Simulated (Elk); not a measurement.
## BaF2 (Frankdicksonite) under changes of volume

One of the cells (19.862 Å³/atom); the others are scaled copies at fixed shape and fractional positions:

```
Ba F
1.0
     0.00000    3.10005    3.10005
     3.10005    0.00000    3.10005
     3.10005    3.10005    0.00000
Ba F
1 2
Direct
  0.00000 0.00000 0.00000
  0.75000 0.75000 0.75000
  0.25000 0.25000 0.25000
```

```yaml
Program: Elk 11.2.3 (patched build)
Functional: LDA
Potentials_or_basis: APW+lo converged
rgkmax: 10
k_mesh: 8 × 8 × 8
Occupations: fermi-dirac, width 0.05 eV
Spin: no spin polarisation
```

| volume (Å³/atom) | energy over the lowest point (meV/atom) | gap on the mesh (eV) |
| --- | --- | --- |
| 18.670 | 0.00 | 6.70 |
| 19.067 | 4.22 | 6.61 |
| 19.464 | ? | ? |
| 19.862 | 21.63 | 6.44 |
| 20.259 | 34.13 | 6.36 |
| 20.656 | 48.74 | 6.28 |
| 21.053 | 65.24 | 6.20 |

Question: What does the run at 19.464 Å³/atom give?

Answer: Energy over the lowest point 11.56 meV/atom; gap on the mesh 6.53 eV.

Worked out: A Birch-Murnaghan fit of order 3 (a polynomial in V^(-2/3)) to the other rows has its minimum at 18.40 Å³/atom, just outside them, with B0 = V·E''(V) = 72 GPa and B' = 4.8. It gives 11.54 meV/atom at 19.464 Å³/atom, against the run's 11.56. A straight line through the other rows of the gap, of slope -4.15 eV per unit of ln V, gives 6.53 eV, against the run's 6.53.

Energies are extrapolated to zero smearing.

Caveats: spin-orbit coupling is left out, which moves the levels of the heavy elements.

A mesh can miss the band edges.

Run times: 7 timed runs behind this (LDA equation of state; inputs of 3 atoms) took 31 to 35 s of wall time each (median 34 s), on 4 threads of Intel Xeon 6975P-C (Granite Rapids). Launch command: `OMP_NUM_THREADS=4 elk`. The hosts were shared with other jobs, which can slow a run.
